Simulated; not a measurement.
Method: DFT PBE, scalar-relativistic, plane waves, PAW. All cells share a 420 eV cutoff and Γ-centred k meshes spaced at most about 0.3 Å⁻¹ (about 0.25 or finer for metals, 2π included). No spin polarisation in the final relaxations.

All energies are static (0 K, no zero-point motion).

Two relaxed structures of ZnSe2:

A.

```cif
data_structure
_symmetry_space_group_name_H-M 'Pa-3'
_symmetry_Int_Tables_number 205
_cell_length_a 6.3641
_cell_length_b 6.3641
_cell_length_c 6.3641
_cell_angle_alpha 90.000
_cell_angle_beta 90.000
_cell_angle_gamma 90.000
_cell_volume 257.75
loop_
_atom_site_label
_atom_site_type_symbol
_atom_site_symmetry_multiplicity
_atom_site_Wyckoff_symbol
_atom_site_fract_x
_atom_site_fract_y
_atom_site_fract_z
_atom_site_occupancy
Zn1 Zn 4 a 0.50000 0.50000 0.00000 1
Se1 Se 8 c 0.10862 0.89138 0.39138 1
```

B.

```cif
data_structure
_symmetry_space_group_name_H-M 'P4/mmm'
_symmetry_Int_Tables_number 123
_cell_length_a 4.1557
_cell_length_b 4.1557
_cell_length_c 3.8092
_cell_angle_alpha 90.000
_cell_angle_beta 90.000
_cell_angle_gamma 90.000
_cell_volume 65.78
loop_
_atom_site_label
_atom_site_type_symbol
_atom_site_symmetry_multiplicity
_atom_site_Wyckoff_symbol
_atom_site_fract_x
_atom_site_fract_y
_atom_site_fract_z
_atom_site_occupancy
Zn1 Zn 1 a 0.00000 0.00000 0.00000 1
Se1 Se 2 e 0.00000 0.50000 0.50000 1
```

Question: Which form is favoured at zero pressure, and by what margin per atom?

Answer: A is lower, by 0.39 eV/atom. A has the pyrite type, space group Pa-3 (No. 205), 21.5 Å³/atom and a gap of 0.81 eV on its mesh; B has space group P4/mmm (No. 123), 21.9 Å³/atom and no gap. Counting Se atoms around Zn (those within 1.25 times the shortest such distance or 1.15 times the sum of covalent radii), A has Zn 6 and B has Zn 8. A holds Se–Se pairs (shortest 2.39 Å); in B the shortest Se–Se distance is 2.94 Å, near bonding range too. In A, around Zn lie 6 Se at 2.68 Å; around Se lie 1 Se at 2.39 Å and 3 Zn at 2.68 Å. In B, Zn has 8 Se at 2.82 Å; Se is surrounded by 4 Zn at 2.82 Å and 4 Se at 2.94 Å. Origin: A is a Materials Project cell, relaxed; B was invented.

Kohn–Sham gaps at this level usually fall short of measured ones. Cells relaxed within their symmetry can be saddle points.

The pyrite form wins by 0.39 eV/atom, most plausibly because it gives the selenium a closed-shell bonding pattern. Its 2.39 Å contact is a normal Se–Se single bond, so the compound reads as Zn²⁺ with Se₂²⁻: the dimer's π* levels are filled, its σ* level is empty, and the Zn 3d shell is full and largely inert. That count accounts for the gap.

In B the selenium atoms form a square net with four equal contacts of 2.94 Å, too long for ordinary single bonds. With no distinct pairs, the σ* states probably broaden into a band that overlaps the filled states, in keeping with the missing gap. The higher zinc coordination, at longer Zn–Se distances, evidently doesn't make up for the lost pair bond.

Nor does it bring denser packing: B has the larger volume per atom, so modest pressure should not favour it over A. The comparison ranks these two forms only and leaves open whether pyrite-type ZnSe₂ is stable against separation into ZnSe and selenium.

Run times: of two of the runs behind this (PBE cell relaxation; inputs of 3 to 12 atoms), the shorter took 37 s of wall time and the longer 48 s, on one thread of Intel Xeon 6975P-C (Granite Rapids). Launch command: `dft run input.yaml --threads 1 --pin off --max-ram 2560MiB --backend cpu --events-out ev --progress --plain --runs-dir out`. The hosts were shared with other jobs. The program was a development build.
